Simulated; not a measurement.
Stiffness of InAs from strained cells

```xyz
2
Lattice="0.0000 3.0240 3.0240 3.0240 0.0000 3.0240 3.0240 3.0240 0.0000" Properties=species:S:1:pos:R:3 pbc="T T T"
In    0.0000    0.0000    0.0000
As    4.5360    4.5360    4.5360
```

Atom numbers follow the list: In1, As2.

Conventional cell: a = 6.048 Å, b = 6.048 Å, c = 6.048 Å, α = 90.00°, β = 90.00°, γ = 90.00°. In (atom 1) has 4 As at 2.62 Å as nearest neighbours. As (atom 2) is surrounded by 4 In at 2.62 Å.

The cell is COD entry 1537448, as deposited and not checked against the literature; nothing was relaxed. It is an old determination, and later ones may differ.

Spin–orbit coupling is left out, though it moves levels of the heavy atoms by tenths of an eV or more.

The calculation used DFT, PBE, all-electron LAPW, scalar-relativistic.

The runs use a Γ-centred 10×10×10 k mesh, Fermi–Dirac smearing of 0.08 eV, basis error target 0.25 meV/atom, no spin polarisation.

The unstrained cell is at 3.89 GPa. Large strains and very small stresses are left out. Each strain is applied once, with fractional coordinates held (clamped ions), and σ below is the change of stress, positive in tension. One finite strain gives stress–strain coefficients at this pressure with an error of the order of the strain times third-order constants, a few per cent for each per cent of strain. In a metal the k mesh adds noise of tens of per cent to soft shears.

(1) With xy engineering shear strain of +1.5 %, the run gives σxy = 0.95 GPa and γxy = 2εxy = 0.0150. Which stiffness follows?

(2) Estimate the stiffness probed by this change, and the stress that it gives: xy engineering shear strain of +4 %.

## Answers

(1) C44 (clamped ions) = σxy/γxy = 64 GPa.

(2) σxy = 2.55 GPa and γxy = 2εxy = 0.0400, so C44 (clamped ions) = σxy/γxy = 64 GPa.

Timing: 3 timed runs behind this (inputs of 2 atoms) took 64 s to 2.6 min of wall time each, on one thread of Arm Neoverse V1. Launch command: `dft run input.yaml --threads 1 --pin off --max-ram 2048MiB --backend cpu --events-out ev --progress --plain --runs-dir out`. The hosts were shared, and the program was a development build.
